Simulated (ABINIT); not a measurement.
A run of ABINIT 10.8.3 (patched build) is set up as follows.

File run.abi:

```
# Pseudopotentials
pp_dirpath "./"
pseudos "Sn.GGA_PBE-JTH.xml, Ca.GGA_PBE-JTH.xml, O.GGA_PBE-JTH.xml"

# Structure
structure "poscar:POSCAR"
natom 5

# Plane-wave basis
ecut 23.0
pawecutdg 45.0

# k points
kptopt 1
ngkpt 6 6 6
nshiftk 1
shiftk 0.0 0.0 0.0

# Exchange and correlation
ixc 11

# Bands and occupations
nband 30
occopt 3
tsmear 0.05 eV

# SCF cycle
nstep 100
tolvrs 1.0e-9

# Output
iomode 3
prtwf 0
prtden 0
prteig 0
prtebands 0
prtvol 2
```

POSCAR

```
Ca3SnO
1.0
    4.8340000000      0.0000000000      0.0000000000
    0.0000000000      4.8340000000      0.0000000000
    0.0000000000      0.0000000000      4.8340000000
Sn Ca O
1 3 1
Direct
    0.0000000000      0.0000000000      0.0000000000  Sn
    0.5000000000      0.5000000000      0.0000000000  Ca
    0.5000000000      0.0000000000      0.5000000000  Ca
    0.0000000000      0.5000000000      0.5000000000  Ca
    0.5000000000      0.5000000000      0.5000000000  O
```

Potentials or basis: JTH PAW PBE v2.0.

The run is started by

```console
$ abinit run.abi > log 2>&1
```

(1) Estimate the pressure.

(2) What does it give for the band gap on the k mesh?

Results:

(1) 0.2 GPa.

(2) none (metal or under the smearing width).

Run time: the PBE single point behind this (5 atoms in its input) took 94 s (wall time) on one thread of Arm Neoverse V2. The host was shared with other jobs.
